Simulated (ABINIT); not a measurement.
# Ta (Im-3m) in ABINIT: notebook, part 2 of 2

ABINIT 10.8.3 (patched build). The steps go on from the part before.

### Step 4. Band structure, RPBE, spin-orbit coupling, no magnetisation

run.abi

```
ndtset 2

pp_dirpath "./"
pseudos "Ta.GGA_PBE-JTH.xml"

acell 3*1.0
rprim
    -3.1204669551     3.1204669551     3.1204669551
     3.1204669551    -3.1204669551     3.1204669551
     3.1204669551     3.1204669551    -3.1204669551
ntypat 1
znucl 73
natom 1
typat 1
xred
     0.0000000000     0.0000000000     0.0000000000

ecut 19.0
pawecutdg 38.0

ixc 15

occopt 3
tsmear 0.00183747

nspinor 2
nspden 1
pawspnorb 1

nstep 100

iomode 3
prtwf 0
prteig 0
prtebands 0
enunit 1
prtden1 1
prtvha1 1
prtvclmb1 1
prtpot1 1

kptopt1 4
ngkpt1 11 11 11
nshiftk1 1
shiftk1 0.0 0.0 0.0
nband1 22
tolvrs1 1.0e-9

iscf2 -2
getden2 1
nband2 34
nbdbuf2 8
tolwfr2 1.0e-11
kptopt2 -5
ndivsm2 5
prteig2 1
prtvol2 -3
kptbounds2
     0.0000000000     0.0000000000     0.0000000000
     0.5000000000    -0.5000000000     0.5000000000
     0.0000000000     0.0000000000     0.5000000000
     0.0000000000     0.0000000000     0.0000000000
     0.2500000000     0.2500000000     0.2500000000
     0.5000000000    -0.5000000000     0.5000000000
```

Potentials or basis: JTH PAW PBE v2.0.

Run with:

```
$ abinit run.abi > log 2>&1
```

run.abo:

```text
.Version 10.8.3 of ABINIT
 DATASET    1 : space group I4 3 2 (#211); Bravais cI (body-center cubic)
================================================================================
 Values of the parameters that define the memory need for DATASET  1.
     intxc =       0    ionmov =       0      iscf =      17    lmnmax =      18
     lnmax =       6     mgfft =      24  mpssoang =       3    mqgrid =    3001
     natom =       1  nloc_mem =       2    nspden =       1   nspinor =       2
    nsppol =       1      nsym =      24    n1xccc =       1    ntypat =       1
    occopt =       3   xclevel =       2
       mpw =         490          nfft =       13824          nkpt =          66
 PAW method is used; the additional fine FFT grid is defined by:
   mgfftf=        30    nfftf =     27000
================================================================================
================================================================================

 DATASET    2 : space group I4 3 2 (#211); Bravais cI (body-center cubic)
================================================================================
 Values of the parameters that define the memory need for DATASET  2.
     intxc =       0    ionmov =       0      iscf =      -2    lmnmax =      18
     lnmax =       6     mgfft =      24  mpssoang =       3    mqgrid =    3001
     natom =       1  nloc_mem =       2    nspden =       1   nspinor =       2
    nsppol =       1      nsym =      24    n1xccc =       1    ntypat =       1
    occopt =       3   xclevel =       2
       mpw =         490          nfft =       13824          nkpt =          30
 PAW method is used; the additional fine FFT grid is defined by:
   mgfftf=        30    nfftf =     27000
================================================================================
================================================================================

--------------------------------------------------------------------------------
------------- Echo of variables that govern the present computation ------------
--------------------------------------------------------------------------------
 -outvars: echo values of preprocessed input variables --------
[... 691 lines left out ...]

 Mean square residual over all n,k,spin=   44.250E-13; max=  99.859E-13
 reduced coordinates (array xred) for    1 atoms
       0.000000000000      0.000000000000      0.000000000000

 cartesian coordinates (angstrom) at end:
    1      0.00000000000000     0.00000000000000     0.00000000000000
 length scales=  1.000000000000  1.000000000000  1.000000000000 bohr
              =  0.529177210544  0.529177210544  0.529177210544 angstroms
 Eigenvalues (   eV  ) for nkpt=  30  k points:
 kpt#   1, nband= 34, wtk=  1.00000, kpt=  0.0000  0.0000  0.0000 (reduced coord)
 -66.00579  -66.00579  -37.43375  -37.43375  -29.33356  -29.33356  -29.33356  -29.33356
  -6.74197   -6.74197    1.77339    1.77339    1.77339    1.77339    2.19900    2.19900
   5.24937    5.24937    5.24937    5.24937   16.09210   16.09210   16.09210   16.09210
  16.09210   16.09210   27.10580   27.10580   27.10580   27.10580   28.20573   28.20573
  30.52329   30.52329
 kpt#   2, nband= 34, wtk=  1.00000, kpt=  0.0714 -0.0714  0.0714 (reduced coord)
 -65.99454  -65.99454  -37.46802  -37.46802  -29.42221  -29.42221  -29.38098  -29.38098
  -6.28776   -6.28776    1.70953    1.70953    1.85026    1.85026    2.27248    2.27248
   4.51577    4.51577    5.50186    5.50186   16.87523   16.87523   16.87546   16.87546
  16.91906   16.91906   23.08138   23.08138   27.73844   27.73844   28.30438   28.30438
  29.97230   29.97233
 kpt#   3, nband= 34, wtk=  1.00000, kpt=  0.1429 -0.1429  0.1429 (reduced coord)
 -65.96373  -65.96373  -37.55962  -37.55962  -29.64451  -29.64451  -29.51499  -29.51499
  -5.04150   -5.04150    1.66645    1.66645    1.91088    1.91088    2.65123    2.65123
   3.05837    3.05837    6.10509    6.10509   18.59024   18.59024   18.63801   18.63801
  18.97838   18.97838   19.04103   19.04103   26.37978   26.37978   28.05167   28.05167
[... 149 lines left out ...]
  22.06115   22.06115   22.27419   22.27419   22.40667   22.40667   28.51966   28.51966
  30.25171   30.25171
 kpt#  29, nband= 34, wtk=  1.00000, kpt=  0.4583 -0.3750  0.4583 (reduced coord)
 -65.81346  -65.81346  -37.95464  -37.95464  -30.33678  -30.33678  -30.24718  -30.24718
  -2.33807   -2.33807   -2.31017   -2.31017    5.10382    5.10382    7.20790    7.20790
   7.21750    7.21750   10.13285   10.13285   11.33202   11.33202   11.48384   11.48384
  18.74847   18.74847   23.52044   23.52044   23.57037   23.57037   26.49621   26.49621
  34.03362   34.03368
 kpt#  30, nband= 34, wtk=  1.00000, kpt=  0.5000 -0.5000  0.5000 (reduced coord)
 -65.80499  -65.80499  -37.97359  -37.97359  -30.32319  -30.32319  -30.32319  -30.32319
  -2.62424   -2.62424   -2.62424   -2.62424    7.82677    7.82677    7.82677    7.82677
   8.45158    8.45158    8.47877    8.47877   10.52111   10.52111   10.52111   10.52111
  16.94774   16.94774   24.14775   24.14775   24.14775   24.14775   25.72269   25.72269
  36.62499   36.72998

== END DATASET(S) ==============================================================
================================================================================

 -outvars: echo values of variables after computation  --------
            acell      1.0000000000E+00  1.0000000000E+00  1.0000000000E+00 Bohr
           etotal1    -5.8917293036E+01
            fcart1    -0.0000000000E+00 -0.0000000000E+00 -0.0000000000E+00
            rprim     -3.1204669551E+00  3.1204669551E+00  3.1204669551E+00
                       3.1204669551E+00 -3.1204669551E+00  3.1204669551E+00
                       3.1204669551E+00  3.1204669551E+00 -3.1204669551E+00
           strten1    -1.9169054301E-04 -1.9169054301E-04 -1.9169054301E-04
                       0.0000000000E+00  0.0000000000E+00  0.0000000000E+00
 Calculation completed.
```

What came out:

| Quantity | Value |
| --- | --- |
| Free energy | -1603.2212 eV |
| Pressure | 5.6 GPa |
| Band gap on the k mesh | none (metal or under the smearing width) |
| Valence electrons inside the program's atomic spheres | Ta 10.66 (radii [1.2805] Å) |

Levels at the corners of the path, in eV from the Fermi level:
```
point  band 8  band 9  band 10  band 11  band 12  band 13  band 14  band 15  band 16  band 17
    Γ  -30.50   -7.91    -7.91     0.61     0.61     0.61     0.61     1.03     1.03     4.08
    H  -31.49   -3.79    -3.79    -3.79    -3.79     6.66     6.66     6.66     6.66     7.29
    N  -30.71   -4.36    -4.36    -1.53    -1.53     1.58     1.58     3.92     3.92     4.96
    Γ  -30.50   -7.91    -7.91     0.61     0.61     0.61     0.61     1.03     1.03     4.08
    P  -31.23   -1.59    -1.59    -1.03    -1.03    -1.03    -1.03     5.13     5.13     5.13
    H  -31.49   -3.79    -3.79    -3.79    -3.79     6.66     6.66     6.66     6.66     7.29
```

Caveat: the PAW data sets were made with another functional, which shifts forces and pressure a little.

### Step 5. Equation of state, BP86+D3(BJ)

run.abi

```
# Datasets: one volume each
ndtset 7
getwfk -1
scalecart1 3*0.9795861087
scalecart2 3*0.9864848297
scalecart3 3*0.9932883884
scalecart4 3*1.0000000000
scalecart5 3*1.0066227096
scalecart6 3*1.0131594038
scalecart7 3*1.0196128224

# Pseudopotentials
pp_dirpath "./"
pseudos "Ta.GGA_PBE-JTH.xml"

# Structure
acell 3*1.0 Angstrom
rprim
    -1.6512800000     1.6512800000     1.6512800000
     1.6512800000    -1.6512800000     1.6512800000
     1.6512800000     1.6512800000    -1.6512800000
ntypat 1
znucl 73
natom 1
typat 1
xred
     0.0000000000     0.0000000000     0.0000000000

# Plane-wave basis
ecut 517.016339 eV
pawecutdg 38.0

# k points
kptopt 1
ngkpt 11 11 11
nshiftk 1
shiftk 0.0 0.0 0.0

# Exchange and correlation
ixc -106132
vdw_xc 7

# Bands and occupations
nband 11
occopt 3
tsmear 0.05 eV

# SCF cycle
nstep 100
tolvrs 1.0e-9

# Output
iomode 3
prtwf 1
prtden 0
prteig 0
prtebands 0
enunit 1
```

Potentials or basis: JTH PAW PBE v2.0.

Run with:

```
$ abinit run.abi > log 2>&1
```

run.abo:

```text
.Version 10.8.3 of ABINIT
 DATASET    1 : space group Im -3 m (#229); Bravais cI (body-center cubic)
================================================================================
 Values of the parameters that define the memory need for DATASET  1.
     intxc =       0    ionmov =       0      iscf =      17    lmnmax =      18
     lnmax =       6     mgfft =      24  mpssoang =       3    mqgrid =    3001
     natom =       1  nloc_mem =       2    nspden =       1   nspinor =       1
    nsppol =       1      nsym =      48    n1xccc =       1    ntypat =       1
    occopt =       3   xclevel =       2
       mpw =         470          nfft =       13824          nkpt =          56
 PAW method is used; the additional fine FFT grid is defined by:
   mgfftf=        30    nfftf =     27000
================================================================================
================================================================================
[... 71 lines left out ...]
 DATASET    7 : space group Im -3 m (#229); Bravais cI (body-center cubic)
================================================================================
 Values of the parameters that define the memory need for DATASET  7.
     intxc =       0    ionmov =       0      iscf =      17    lmnmax =      18
     lnmax =       6     mgfft =      24  mpssoang =       3    mqgrid =    3001
     natom =       1  nloc_mem =       2    nspden =       1   nspinor =       1
    nsppol =       1      nsym =      48    n1xccc =       1    ntypat =       1
    occopt =       3   xclevel =       2
       mpw =         525          nfft =       13824          nkpt =          56
 PAW method is used; the additional fine FFT grid is defined by:
   mgfftf=        32    nfftf =     32768
================================================================================
================================================================================

--------------------------------------------------------------------------------
------------- Echo of variables that govern the present computation ------------
--------------------------------------------------------------------------------
 -outvars: echo values of preprocessed input variables --------
            acell      1.8897261259E+00  1.8897261259E+00  1.8897261259E+00 Bohr
              amu      1.80947900E+02
             ecut      1.90000000E+01 Hartree
           enunit           1
           getwfk          -1
                       outvar_i_n : Printing only first  50 k-points.
              ixc     -106132
           jdtset        1    2    3    4    5    6    7
                       outvar_i_n : Printing only first  50 k-points.
         kptrlatt       11    0    0      0   11    0      0    0   11
          kptrlen1     5.82392158E+01
          kptrlen2     5.86493646E+01
          kptrlen3     5.90538558E+01
          kptrlen4     5.94528804E+01
          kptrlen5     5.98466196E+01
          kptrlen6     6.02352449E+01
          kptrlen7     6.06189192E+01
            natom           1
            nband          11
           ndtset           7
            ngfft          24      24      24
          ngfftdg1         30      30      30
          ngfftdg2         30      30      30
          ngfftdg3         30      30      30
          ngfftdg4         30      30      30
          ngfftdg5         32      32      32
          ngfftdg6         32      32      32
          ngfftdg7         32      32      32
             nkpt          56
            nstep         100
             nsym          48
           ntypat           1
                       prtocc : prtvol=0, do not print more k-points.
           occopt           3
        pawecutdg      3.80000000E+01 Hartree
         pawxcdev           0
           prtden           0
        prtebands           0
           prteig           0
            rprim1    -1.6175709496E+00  1.6175709496E+00  1.6175709496E+00
                       1.6175709496E+00 -1.6175709496E+00  1.6175709496E+00
                       1.6175709496E+00  1.6175709496E+00 -1.6175709496E+00
            rprim2    -1.6289626696E+00  1.6289626696E+00  1.6289626696E+00
                       1.6289626696E+00 -1.6289626696E+00  1.6289626696E+00
                       1.6289626696E+00  1.6289626696E+00 -1.6289626696E+00
            rprim3    -1.6401972500E+00  1.6401972500E+00  1.6401972500E+00
                       1.6401972500E+00 -1.6401972500E+00  1.6401972500E+00
                       1.6401972500E+00  1.6401972500E+00 -1.6401972500E+00
            rprim4    -1.6512800000E+00  1.6512800000E+00  1.6512800000E+00
                       1.6512800000E+00 -1.6512800000E+00  1.6512800000E+00
                       1.6512800000E+00  1.6512800000E+00 -1.6512800000E+00
            rprim5    -1.6622159479E+00  1.6622159479E+00  1.6622159479E+00
                       1.6622159479E+00 -1.6622159479E+00  1.6622159479E+00
                       1.6622159479E+00  1.6622159479E+00 -1.6622159479E+00
            rprim6    -1.6730098603E+00  1.6730098603E+00  1.6730098603E+00
                       1.6730098603E+00 -1.6730098603E+00  1.6730098603E+00
                       1.6730098603E+00  1.6730098603E+00 -1.6730098603E+00
            rprim7    -1.6836662614E+00  1.6836662614E+00  1.6836662614E+00
                       1.6836662614E+00 -1.6836662614E+00  1.6836662614E+00
                       1.6836662614E+00  1.6836662614E+00 -1.6836662614E+00
          spgroup         229
           tolvrs      1.00000000E-09
           tsmear      1.83746611E-03 Hartree
            typat      1
           useylm           1
           vdw_xc           7
                       outvars : Printing only first  50 k-points.
            znucl       73.00000

================================================================================

 chkinp: Checking input parameters for consistency, jdtset=   1.

 chkinp: Checking input parameters for consistency, jdtset=   2.
[... 42 lines left out ...]
 getcut: wavevector=  0.0000  0.0000  0.0000  ngfft=  30  30  30
         ecut(hartree)=     38.000   => boxcut(ratio)=   2.04193

--- Pseudopotential description ------------------------------------------------
- pspini: atom type   1  psp file is ./Ta.GGA_PBE-JTH.xml
 Pseudopotential format is: paw10
 basis_size (lnmax)=  6 (lmn_size= 18), orbitals=   0   0   1   1   2   2
 Spheres core radius: rc_sph= 2.41973345
 Shapefunction is SIN type: shapef(r)=[sin(pi*r/rshp)/(pi*r/rshp)]**2
 Radius for shape functions =  2.11065461
 Compensation charge density is not taken into account in XC energy/potential

   9.99818744E+02                                ecore*ucvol(ha*bohr**3)
--------------------------------------------------------------------------------

[... 1178 lines left out ...]
-Cartesian components of stress tensor (GPa)         [Pressure= -2.3450E+01 GPa]
- sigma(1 1)=  2.34500977E+01  sigma(3 2)=  0.00000000E+00
- sigma(2 2)=  2.34500977E+01  sigma(3 1)=  0.00000000E+00
- sigma(3 3)=  2.34500977E+01  sigma(2 1)=  0.00000000E+00

== END DATASET(S) ==============================================================
================================================================================

 -outvars: echo values of variables after computation  --------
            acell      1.8897261259E+00  1.8897261259E+00  1.8897261259E+00 Bohr
           etotal1    -5.9113908444E+01
           etotal2    -5.9113563139E+01
           etotal3    -5.9112863167E+01
           etotal4    -5.9111833310E+01
           etotal5    -5.9110514623E+01
           etotal6    -5.9108940437E+01
           etotal7    -5.9107131291E+01
            fcart1    -0.0000000000E+00 -0.0000000000E+00 -0.0000000000E+00
            fcart2    -0.0000000000E+00 -0.0000000000E+00 -0.0000000000E+00
            fcart3    -0.0000000000E+00 -0.0000000000E+00 -0.0000000000E+00
            fcart4    -0.0000000000E+00 -0.0000000000E+00 -0.0000000000E+00
            fcart5    -0.0000000000E+00 -0.0000000000E+00 -0.0000000000E+00
            fcart6    -0.0000000000E+00 -0.0000000000E+00 -0.0000000000E+00
            fcart7    -0.0000000000E+00 -0.0000000000E+00 -0.0000000000E+00
            rprim1    -1.6175709496E+00  1.6175709496E+00  1.6175709496E+00
                       1.6175709496E+00 -1.6175709496E+00  1.6175709496E+00
                       1.6175709496E+00  1.6175709496E+00 -1.6175709496E+00
[... 17 lines left out ...]
                       1.6836662614E+00  1.6836662614E+00 -1.6836662614E+00
           strten1     7.2428831026E-05  7.2428831026E-05  7.2428831026E-05
                       0.0000000000E+00  0.0000000000E+00  0.0000000000E+00
           strten2     2.2837355061E-04  2.2837355061E-04  2.2837355061E-04
                       0.0000000000E+00  0.0000000000E+00  0.0000000000E+00
           strten3     3.6813693248E-04  3.6813693248E-04  3.6813693248E-04
                       0.0000000000E+00  0.0000000000E+00  0.0000000000E+00
           strten4     4.9511481129E-04  4.9511481129E-04  4.9511481129E-04
                       0.0000000000E+00  0.0000000000E+00  0.0000000000E+00
           strten5     6.0599443578E-04  6.0599443578E-04  6.0599443578E-04
                       0.0000000000E+00  0.0000000000E+00  0.0000000000E+00
           strten6     7.0604690345E-04  7.0604690345E-04  7.0604690345E-04
                       0.0000000000E+00  0.0000000000E+00  0.0000000000E+00
           strten7     7.9705262009E-04  7.9705262009E-04  7.9705262009E-04
                       0.0000000000E+00  0.0000000000E+00  0.0000000000E+00
 Calculation completed.
```

What came out:

* Equilibrium volume: 16.80 Å³/atom (rough: see the caveat)
* Bulk modulus: 237 GPa (rough)

Energy against volume, from the lowest point:
```tsv
volume (Å³/atom)	energy (meV/atom)
16.930	0.00
17.290	9.40
17.650	28.44
18.010	56.47
18.371	92.35
18.731	135.19
19.091	184.42
```

Caveat: pressures at fixed basis lie under the slope of the energies; the minimum lies near or beyond the end of the volumes run; the PAW data sets were made with another functional, which shifts forces and pressure a little. Spin-orbit coupling is left out, which matters for the levels of Ta.

### Step 6. The runs side by side

```csv
task,level,potentials or basis,spin,cutoff (eV),fine-grid cutoff,gap on the mesh (eV)
band structure,LDA-PZ,JTH PAW LDA v2.0,off,408,816.342 eV,none
equation of state,LDA,JTH PAW LDA v2.0,off,408,816.342 eV,-
band structure,RPBE,JTH PAW PBE v2.0,"SOC, no magnetisation",517,1034.03 eV,none
equation of state,BP86+D3(BJ),JTH PAW PBE v2.0,off,517,1034.03 eV,-
```

Alike in all rows: cell as given; k mesh 11 × 11 × 11; smearing fermi-dirac 0.05 eV.

Caveats: pressures at fixed basis lie under the slope of the energies (some runs); the PAW data sets were made with another functional, which shifts forces and pressure a little (some runs); spin-orbit coupling is left out, which moves the levels of the heavy elements (some runs); the minimum lies near or beyond the end of the volumes run (some runs).

Total energies depend on the potentials used, so only differences within one code and one set of settings carry meaning.

### Step 7. How close it comes

Step 3. Against the measured bulk modulus of Ta, 194 GPa (quoted in “Refinement of the equation of state of tantalum”, 2004, arxiv:cond-mat/0403080), the calculated 222 GPa is off by +14.7 %. The fit is for a static lattice scaled at fixed shape and fixed fractional positions.
